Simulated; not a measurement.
Method: DFT PBE, scalar-relativistic, plane waves, PAW. All cells share a 420 eV cutoff and Γ-centred k meshes spaced at most about 0.3 Å⁻¹ (about 0.25 or finer for metals, 2π included). No spin polarisation.

These are static total energies at zero pressure.

Two relaxed structures of VH2:

1.

```
CELL_PARAMETERS angstrom
2.59652 0.00000 0.00000
-1.29826 2.24865 0.00000
0.00000 0.00000 11.30140
ATOMIC_POSITIONS crystal
V 0.00000 0.00000 0.25000
V 0.00000 0.00000 0.75000
H 0.33333 0.66667 0.34959
H 0.66667 0.33333 0.84959
H 0.33333 0.66667 0.15041
H 0.66667 0.33333 0.65041
```

2.

```
CELL_PARAMETERS angstrom
3.95346 0.00000 0.00000
0.00000 3.95346 0.00000
0.00000 0.00000 2.77617
ATOMIC_POSITIONS crystal
V 0.00000 0.00000 0.00000
V 0.50000 0.50000 0.50000
H 0.31243 0.31243 0.00000
H 0.18757 0.81243 0.50000
H 0.68757 0.68757 0.00000
H 0.81243 0.18757 0.50000
```

Question: Which form is favoured at zero pressure, and by what margin per atom?

Answer: Cell 2 is lower, by 69 meV/atom. Cell 1 has space group P6_3/mmc (No. 194), 11.0 Å³/atom and no gap on its mesh; cell 2 has the rutile type, space group P4_2/mnm (No. 136), 7.2 Å³/atom and no gap. Counting H atoms around V (those within 1.25 times the shortest such distance or 1.15 times the sum of covalent radii), cell 1 and cell 2 both have V 6. Even the lower one lies +0.03 eV/atom against the reference forms of the elements (uncorrected), a margin that errors in the energy of the gaseous reference can exceed. Both come from invented guesses. The lowest form computed isn't among them: it has the fluorite type, space group Fm-3m (No. 225), 6.2 Å³/atom, is reached from a cell as deposited in COD and lies 243 meV/atom below the best shown.

Weakly bound directions are ill-defined at this level, which has no dispersion term (P6_3/mmc), and this can change margins and order among such cells. With hydrogen, zero-point motion can shift such differences by 10 meV/atom or more. Cells relaxed within their symmetry can be saddle points. Some types were kept out of the candidates beforehand, so the set may lack a known form.
